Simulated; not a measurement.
Superlattices of relaxed bulk Mo (Im-3m, 15.78 Å³/atom, gap on the mesh 0.00 eV) and W in the same structure; m/n counts planes of the exchanged element, first for Mo. Cell and atoms are relaxed, and the formation energy counts from both relaxed end members.

Method: DFT PBE, scalar-relativistic, plane waves, PAW.

Plane waves to 420 eV, a k mesh through Γ of 12×12×4 on the computed 6-atom cell and Gaussian smearing (0.10 eV); no spin polarisation.

Start (1/5 along [001]):

```yaml
crystal:
  lattice:
    - [3.17982, 0.00000, 0.00000]
    - [0.00000, 3.17982, 0.00000]
    - [0.00000, 0.00000, 9.53946]
  atoms:
    - { symbol: Mo, position: [0.00000, 0.00000, 0.00000] }
    - { symbol: W, position: [0.50000, 0.50000, 0.16667] }
    - { symbol: W, position: [0.00000, 0.00000, 0.33333] }
    - { symbol: W, position: [0.50000, 0.50000, 0.50000] }
    - { symbol: W, position: [0.00000, 0.00000, 0.66667] }
    - { symbol: W, position: [0.50000, 0.50000, 0.83333] }
```

Question: What does the relaxation give?

Answer: The free energy falls by 0 meV/atom.

| Item | Value |
| --- | --- |
| formation energy (meV/atom) | -7.7 |
| volume (Å³/atom) | 16.08 |
| gap on the mesh (eV) | 0 |

Relaxed structure:
```
CELL_PARAMETERS angstrom
3.17990 0.00000 0.00000
0.00000 3.17990 0.00000
0.00000 0.00000 9.54093
ATOMIC_POSITIONS crystal
Mo 0.00000 0.00000 0.00000
W 0.50000 0.50000 0.16594
W 0.00000 0.00000 0.33286
W 0.50000 0.50000 0.50000
W 0.00000 0.00000 0.66714
W 0.50000 0.50000 0.83406
```

Spin-orbit coupling is left out, which matters for the bands of heavy elements.

Small energy differences in metals hang on the k mesh (about 10 mJ/m² or 1 to 2 meV/atom on the mesh of the relaxation).

Time: 32 s on 2 threads of Intel(R) Xeon(R) 6975P-C (Granite Rapids), on a shared host, peak memory 0.66 GiB.